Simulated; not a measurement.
# Al2O3 (R3m): further runs, part 2 of 2

The steps go on from the part before.

## Step 4: Relaxation of cell and atoms, PBEsol

Contents of input.yaml:

```yaml
crystal:
  lattice:
    - [1.500843248, 0.8665122532, 5.76671378]
    - [-1.500843248, 0.8665122532, 5.76671378]
    - [0.0, -1.7330245065, 5.76671378]
  atoms:
    - { symbol: Al, position: [0.30673961, 0.30673961, 0.30673961] }
    - { symbol: Al, position: [0.80706128, 0.80706128, 0.80706128] }
    - { symbol: O, position: [0.19349481, 0.19349481, 0.19349481] }
    - { symbol: O, position: [0.41787587, 0.41787587, 0.41787587] }
    - { symbol: O, position: [0.97182741, 0.97182741, 0.97182741] }
hamiltonian:
  xc: pbesol
  pseudopotentials: { kind: paw }
kpoints:
  mp_grid: { grid: [10, 10, 10] }
scf:
  occupations: { method: fermi_dirac, width: 0.05 }
output:
  forces: true
  stress: true
  eigenvalues: true
relax:
  f_tol: 0.01
  max_steps: 40
  cell: { stress_tol: 0.05 }
```

Potentials or basis: built-in PAW.

Run with:

```sh
dft run input.yaml --threads 2 --pin off --max-ram 5632MiB --backend cpu --events-out ev --progress --plain --runs-dir out
```

What it wrote:

```text
Warning: RAYON_NUM_THREADS=2 ignored (pool sized by the plan → 2); use --threads N
basis.fft_grid_basis auto: the FFT boxes are laid along the combinations [[1, 0, -1], [0, 1, -1], [0, 0, 1]] of the cell's own vectors, 3.002, 3.002 and 6.021 Å long. The dense box has 24×24×45 points. Along the cell's own vectors, as sized, it would have 45×45×45, 3.52 times as many. Of the 6 symmetry operations that the crystal satisfies within crystal.symmetry.tolerance (time reversal apart; of a slab, those that keep its plane) the dense box along the cell's own vectors carries 6, and the one as laid loses 4 of those. basis.fft_grid_basis: typed keeps the cell's own vectors: state it where this run's energies or levels are differenced outside the engine with another run's, or held beside a run that keeps those vectors.
Engine: dft, aarch64-unknown-linux-gnu
Pseudopotentials: kind: paw
Pseudopotential: Al, paw, valence charge 3, recommended cutoff 420 eV (normal), Al.paw
Pseudopotential: O, paw, valence charge 6, recommended cutoff 420 eV (normal), O.paw
Functional definition: PBEsol
  exchange = pbesol_x
  correlation = pbesol_c
Crystal: 5 atoms, lattice volume = 44.998 Å³
Basis set: ecut = 420 eV, 841 PW (Γ), FFT grids on a1−a3, a2−a3, a3, exchange–correlation on 48×48×90 points (8 copies of the dense FFT grid, shifted against one another)
Bands: 17, of which v1, the nominal top of the filled ones, is band 12 counted from 1 (11 counted from 0)
Symmetry: 6 space group operations
Space group: R3m (ITA 160), of the structure as read, at distance tolerance 3.6e-5 Å
k-points: 116 of 1000 (time reversal used)
Non-local potential: Al, projectors of the file, l = 0: 2, l = 1: 2, l = 2: 1
Non-local potential: O, projectors of the file, l = 0: 2, l = 1: 2, l = 2: 1
PAW form: soft (Blöchl's): semilocal exchange-correlation on the pseudo side does not see the compensation charge
PAW frozen core: Al, regenerated for the run's functional, and the local potential with it (the file was generated under x = pbe(κ = 0.804, μ = 0.2195149727645171), c = pbe(β = 0.06672455060314922))
PAW frozen core: O, regenerated for the run's functional, and the local potential with it (the file was generated under x = pbe(κ = 0.804, μ = 0.2195149727645171), c = pbe(β = 0.06672455060314922))
PAW one-centre angular grid: Al, 110 points (default); XC on 64 Gauss nodes
PAW one-centre angular grid: O, 110 points (default); XC on 64 Gauss nodes
Initial density: superposition of atomic densities (neutral atoms: chi_scale 0, normalization atom), corrected by the library's trained network
Initial wavefunctions: pseudopotential atomic-orbital guess
Functional: x = pbesol(κ = 0.804, μ = 0.12345679012345678), c = pbesol(β = 0.046)
SCF iter   1: F=—  HF=-2738.900335 eV  |F-HF|=—  |Δ(HF+E_count)|=         —  Δρ=1.42e-2  dr2=7.08e-2  ethr=1.77e-3  ⟨swp⟩=5.8  Hψ=11358  notcnv=0
preconditioner: auto → none  [insulator: Δε(μ)=4.047 eV  Ē_g=16.546 eV  σ=0.050 eV  W_gap=1.00  n_scr=10 (ndim 8)  ℏωp=27.1 eV  f_vac=0.000  D(μ)=0.00/eV (n_scr^D=0)  ε∞_Penn≈3.7]
SCF iter   2: F=—  HF=-2738.879711 eV  |F-HF|=—  |Δ(HF+E_count)|=   2.06e-2  Δρ=1.71e-3  dr2=1.37e-3  ethr=2.95e-4  ⟨swp⟩=2.9  Hψ=4581  notcnv=0  defer=110
SCF iter   3: F=—  HF=-2738.879525 eV  |F-HF|=—  |Δ(HF+E_count)|=   1.86e-4  Δρ=6.80e-4  dr2=1.15e-4  ethr=5.73e-6  ⟨swp⟩=2.7  Hψ=2995  notcnv=0  defer=116
SCF iter   4: F=—  HF=-2738.879541 eV  |F-HF|=—  |Δ(HF+E_count)|=   1.56e-5  Δρ=8.05e-5  dr2=2.23e-6  ethr=4.81e-7  ⟨swp⟩=2.0  Hψ=2978  notcnv=0  defer=114
SCF iter   5: F=—  HF=-2738.879513 eV  |F-HF|=—  |Δ(HF+E_count)|=   2.81e-5  Δρ=1.47e-5  dr2=4.69e-8  ethr=9.29e-9  ⟨swp⟩=2.0  Hψ=2894  notcnv=0  defer=113
SCF iter   6: F=-2738.879513 eV  HF=-2738.879513 eV  |F-HF|=1.81e-9  |Δ(HF+E_count)|=   5.85e-9  Δρ=4.19e-6  dr2=4.81e-9  ethr=1.95e-10  ⟨swp⟩=6.0  Hψ=9831  notcnv=0
SCF 1 converged in 6 iterations: F = -2738.879513 eV  dr2 = 4.81e-9
relax step   1: F+E_penalty+E_count = -2738.87951296 eV  Δ(F+E_penalty+E_count) = +0.000e0 eV  max|allowed force component| = 6.124e-2 eV/Å  Δτ_max = 0.0000 Å  P = +2.534 GPa  Ω = 44.998 Å³  (6 SCF iters, dr2 threshold 1.00e-7 eV, accepted)
Crystal: 5 atoms, lattice volume = 45.206 Å³
Initial density: handed on by an earlier stage of this run
Initial wavefunctions: those handed on with the density
iter 1 solved again at ethr=1.85e-6 eV; its pass at ethr=3.10e-3 eV (dr2=4.45e-4 eV) is discarded
SCF iter   1: F=—  HF=-2738.881341 eV  |F-HF|=—  |Δ(HF+E_count)|=         —  Δρ=1.05e-3  dr2=4.23e-4  ethr=1.85e-6  ⟨swp⟩=2.0  Hψ=10682  notcnv=0
preconditioner: auto → none  [insulator: Δε(μ)=4.120 eV  Ē_g=16.576 eV  σ=0.050 eV  W_gap=1.00  n_scr=10 (ndim 8)  ℏωp=27.1 eV  f_vac=0.000  D(μ)=0.00/eV (n_scr^D=0)  ε∞_Penn≈3.7]
SCF iter   2: F=—  HF=-2738.881185 eV  |F-HF|=—  |Δ(HF+E_count)|=   1.56e-4  Δρ=1.87e-4  dr2=1.38e-5  ethr=1.76e-6  ⟨swp⟩=2.0  Hψ=3097  notcnv=0
SCF iter   3: F=—  HF=-2738.881181 eV  |F-HF|=—  |Δ(HF+E_count)|=   3.77e-6  Δρ=7.27e-5  dr2=1.59e-6  ethr=5.75e-8  ⟨swp⟩=2.0  Hψ=3263  notcnv=0
iter 4 did not close the SCF: its close was put off for the readings that it lacked (scf_convergence_deferred on its scf_iter line)
[... 75 lines left out ...]
SCF iter   8: F=-2738.884036 eV  HF=-2738.884036 eV  |F-HF|=4.55e-13  |Δ(HF+E_count)|=    0.00e0  Δρ=6.59e-9  dr2=1.09e-14  ethr=1.00e-12  ⟨swp⟩=1.0  Hψ=4408  notcnv=0
SCF 7 converged in 8 iterations: F = -2738.884036 eV  dr2 = 1.09e-14
relax step   7: F+E_penalty+E_count = -2738.88403586 eV  Δ(F+E_penalty+E_count) = -1.495e-4 eV  max|allowed force component| = 4.952e-4 eV/Å  Δτ_max = 0.0000 Å  P = +0.006 GPa  Ω = 45.479 Å³  stress off target by 7.88e-3 GPa  SCF on the basis re-selected at this cell (its energy is not comparable with the rows above)  (8 SCF iters)
basis re-selected at this cell: Δ(F+E_penalty+E_count) = -1.495e-4 eV, ΔP = +0.003 GPa vs the last step (what re-selecting the basis moved, of the pressure what is left beyond the Pulay correction that the steps carried, after the strain that the cell walked since its last selection, with what the two solves' SCF thresholds leave and, on support functions, any second-order correction that the steps lacked; it is no measure of the basis error at this ecutwfc). This SCF's stress stands 7.88e-3 GPa from its target on what of the cell is left free (relax.cell.stress_tol is 5.00e-2 GPa) and its largest allowed force component is 4.95e-4 eV/Å (relax.f_tol is 1.00e-2 eV/Å): within both
SCF converged after 8 iterations
Free energy (F): -2738.884036 eV
Harris-Foulkes:  -2738.884036 eV  (|F-HF|=4.55e-13)
Internal energy: -2738.884036 eV  (E = F + TS)
E sigma→0 (E₀):  -2738.884036 eV
Fermi energy:    9.655775 eV
--- Per-component energies (eV) ---
  E_band       = 15.021653
  E_kinetic    = 586.875451
  E_local      = -1034.754009  (includes V_loc(G=0)·N_el)
  E_nonlocal   = 163.668509
  E_hartree    = 380.357279
  E_xc         = -301.952724
  E_vxc        = -344.991520  (∫ρ·V_xc dr)
  E_paw        = -1368.384967  (= ΣΔE_a)
  E_vpaw       = -116.498919  (= ΣTr[D̂ρ^β])
  E_aug_tail   = 0.007583  (compensation charges beyond the density's cutoff)
  E_ewald      = -1164.845299
  E_core_change = 0.144142  (= ΣΔE_core)
  E_smearing   = -0.000000  (= −TS)
  E_closure    = 0.000000  (closes the sum)
  Σ components = -2738.884036   (vs F -2738.884036, Δ=0.00e0)
--- Forces (eV/Å), atoms counted from 1 ---
  atom   1  Al     0.00000000    -0.00000000     0.00015025
  atom   2  Al     0.00000000     0.00000000    -0.00012453
  atom   3  O      0.00000000    -0.00000000     0.00029870
  atom   4  O      0.00000000    -0.00000000     0.00016959
  atom   5  O     -0.00000000     0.00000000    -0.00049554
  max |Σ_I F_I| component: 1.53e-6 eV/Å
--- Stress (GPa, compression-positive) ---
        0.004322       0.000000       0.000000
        0.000000       0.004322      -0.000000
        0.000000      -0.000000       0.007880
  P = ⅓ Tr σ = 0.0055 GPa (0.055 kbar)
--- Band table (eV; the first three rows and the last of 116) ---
  k-point 0: bands = ["-12.0910", "-10.3345", "-9.2089", "2.5700", "3.1551", "3.7574", "3.7574", "5.6922", "5.6922", "6.5823", "6.5823", "7.6096", "11.6804", "15.1025", "15.2629", "19.8944", "19.8944"]
  k-point 1: bands = ["-11.9879", "-10.2787", "-9.1673", "2.3049", "3.0752", "3.6932", "3.7602", "5.5091", "5.5696", "6.2030", "6.5930", "7.4727", "12.2551", "15.3655", "15.5572", "19.5068", "20.2009"]
  k-point 2: bands = ["-11.6997", "-10.1237", "-9.0710", "1.6934", "2.7599", "3.5319", "3.6533", "4.9041", "5.2882", "5.8501", "6.5870", "7.1422", "13.3799", "15.6284", "16.3848", "18.8453", "19.5813"]
  k-point 115: bands = ["-11.8294", "-10.9850", "-8.7521", "1.5562", "3.7421", "3.7421", "5.4247", "5.7682", "5.7682", "5.7920", "6.5201", "6.5201", "13.1756", "13.8888", "15.0795", "19.8242", "19.8242"]
--- Relaxed structure (5 steps of the walk, 5 accepted, 2 SCFs on fresh bases) ---
  F+E_penalty+E_count = -2738.88403586 eV   max|allowed force component| = 4.952e-4 eV/Å   (the final SCF, on the basis selected at the relaxed cell)
  cell:  # Å, volume = 45.4786 Å³
    - [1.5078354070153257, 0.8705491781172578, 5.774421743236014]
    - [-1.5078354070153257, 0.8705491781172578, 5.774421743236014]
    - [-5.975849289761972e-19, -1.741098356284582, 5.774421743228467]
  atoms:
    - { symbol: Al, position: [0.30671392203305253, 0.30671392203305253, 0.30671392203305264] }
    - { symbol: Al, position: [0.8070615700441885, 0.8070615700441885, 0.8070615700441888] }
    - { symbol: O, position: [0.19354374051202644, 0.19354374051202644, 0.19354374051202644] }
    - { symbol: O, position: [0.4178830011887217, 0.4178830011887217, 0.41788300118872174] }
    - { symbol: O, position: [0.9717967462220103, 0.9717967462220103, 0.9717967462220105] }
```

It took 35 s on 2 threads of Arm Neoverse V1, shared host; peak memory 0.4 GiB.

Results:

- Free energy: -2738.8840 eV
- Relaxed volume: 9.10 Å³/atom
- Relaxed cell: a = 6.031 Å, b = 6.031 Å, c = 6.031 Å, α = 28.96°, β = 28.96°, γ = 28.96°
- Space group after relaxing (to 0.05 Å): R3m (No. 160)
- Energy gained by relaxing: 0.9 meV/atom
- Ionic steps: 7
- Pressure after relaxing: 0.0 GPa
- Band gap on the k mesh: 4.07 eV, direct

Step by step:
```
step  energy change (eV)  largest force (eV/Å)  volume (Å³)
   1              0.0000                0.0612        45.00
   2             -0.0017                0.0470        45.21
   3             -0.0016                0.0035        45.46
   4             -0.0016                0.0018        45.46
   5             -0.0045                0.0019        45.46
   6             -0.0044                0.0005        45.48
   7             -0.0045                0.0005        45.48
```

Final structure:
```xyz
5
Lattice="1.5078 0.8705 5.7744 -1.5078 0.8705 5.7744 0.0000 -1.7411 5.7744" Properties=species:S:1:pos:R:3 pbc="T T T"
Al    0.0000    0.0000    5.3133
Al    0.0000    0.0000   13.9809
O     0.0000    0.0000    3.3528
O     0.0000    0.0000    7.2391
O     0.0000    0.0000   16.8347
```

Caveat: the plane-wave basis is chosen anew once the cell has moved, so the energies of steps on either side of that aren't comparable; the pressure holds a Pulay correction of +0.9 GPa for the finite cutoff; the PAW data sets come from PBE, with cores solved anew for the run's functional, which leaves a small shift of forces and pressure. A k mesh can miss the band edges.

## Step 5: Relaxation of cell and atoms, RPBE

input.yaml: that of step 4 with these lines changed.

```diff
@@ -12,3 +12,3 @@
 hamiltonian:
-  xc: pbesol
+  xc: rpbe
   pseudopotentials: { kind: paw }
```

Run with:

```sh
dft run input.yaml --threads 2 --pin off --max-ram 5632MiB --backend cpu --events-out ev --progress --plain --runs-dir out
```

Wall time 40 s (2 threads of Arm Neoverse V1, shared host); peak memory 0.4 GiB.

The run converged. Its results:

```
Free energy                            : -2795.1983 eV
Relaxed volume                         : 9.52 Å³/atom
Relaxed cell                           : a = 6.145 Å, b = 6.145 Å, c = 6.145 Å, α = 28.79°, β = 28.79°, γ = 28.79°
Space group after relaxing (to 0.05 Å) : R3m (No. 160)
Energy gained by relaxing              : 19.3 meV/atom
Ionic steps                            : 8
Pressure after relaxing                : 0.0 GPa
Band gap on the k mesh                 : 3.93 eV, direct
```

Forces on the atoms (eV/Å):
```
Al   0.000  0.000  0.002
Al   0.000  0.000 -0.001
O    0.000  0.000  0.000
O    0.000  0.000 -0.001
O    0.000  0.000  0.000
```

Step by step:
| step | energy change (eV) | largest force (eV/Å) | volume (Å³) |
| --- | --- | --- | --- |
| 1 | 0.0000 | 0.1105 | 45.00 |
| 2 | -0.0602 | 0.0250 | 46.11 |
| 3 | -0.0812 | 0.0440 | 47.37 |
| 4 | -0.0810 | 0.0098 | 47.45 |
| 5 | -0.0810 | 0.0056 | 47.45 |
| 6 | -0.0963 | 0.0056 | 47.45 |
| 7 | -0.0959 | 0.0020 | 47.58 |
| 8 | -0.0965 | 0.0020 | 47.58 |

Final structure:
```
CELL_PARAMETERS angstrom
1.52752 0.88191 5.88668
-1.52752 0.88191 5.88668
0.00000 -1.76382 5.88668
ATOMIC_POSITIONS crystal
Al 0.30691 0.30691 0.30691
Al 0.80708 0.80708 0.80708
O 0.19339 0.19339 0.19339
O 0.41786 0.41786 0.41786
O 0.97176 0.97176 0.97176
```

Levels at points of the mesh, in eV from the valence-band top:
```tsv
k point	band 8	band 9	band 10	band 11	band 12	band 13	band 14	band 15	band 16	band 17
(0.00, 0.00, 0.00)	-1.72	-1.72	-0.91	-0.91	0.00	3.93	7.43	7.67	12.29	12.29
(0.00, 0.00, -0.50)	-2.82	-2.68	-2.14	-1.02	-0.85	6.89	7.98	9.25	11.36	12.21
(0.00, -0.50, -0.50)	-2.45	-2.39	-2.19	-1.27	-1.11	6.73	8.08	8.93	11.50	12.29
(-0.50, -0.50, -0.50)	-1.79	-1.66	-1.66	-0.96	-0.96	5.48	6.08	7.59	12.24	12.24
```

Caveat: the plane-wave basis is chosen anew once the cell has moved, so the energies of steps on either side of that aren't comparable; the pressure holds a Pulay correction of +0.7 GPa for the finite cutoff; the PAW data sets come from PBE, with cores solved anew for the run's functional, which leaves a small shift of forces and pressure. Expect the measured gap to be larger: semilocal functionals such as RPBE lack the derivative discontinuity.

## Step 6: Overview

```csv
level,gap on the mesh (eV),pressure (GPa),relaxed volume (Å³/atom)
LDA,4.36,0.0,8.84
PBE,4.01,0.0,9.31
PBEsol,4.07,0.0,9.10
RPBE,3.93,0.0,9.52
```

Alike in all rows: task relaxation of cell and atoms; potentials or basis built-in PAW; no spin polarisation; cell relaxed; k mesh 10 × 10 × 10; cutoff (eV) 420; smearing fermi-dirac 0.05 eV.

Caveats: the plane-wave basis is chosen anew once the cell has moved, so the energies of steps on either side of that aren't comparable; the PAW data sets come from PBE, with cores solved anew for the run's functional, which leaves a small shift of forces and pressure (some runs).

Total energies depend on the potentials used, so only differences within one code and one set of settings carry meaning.
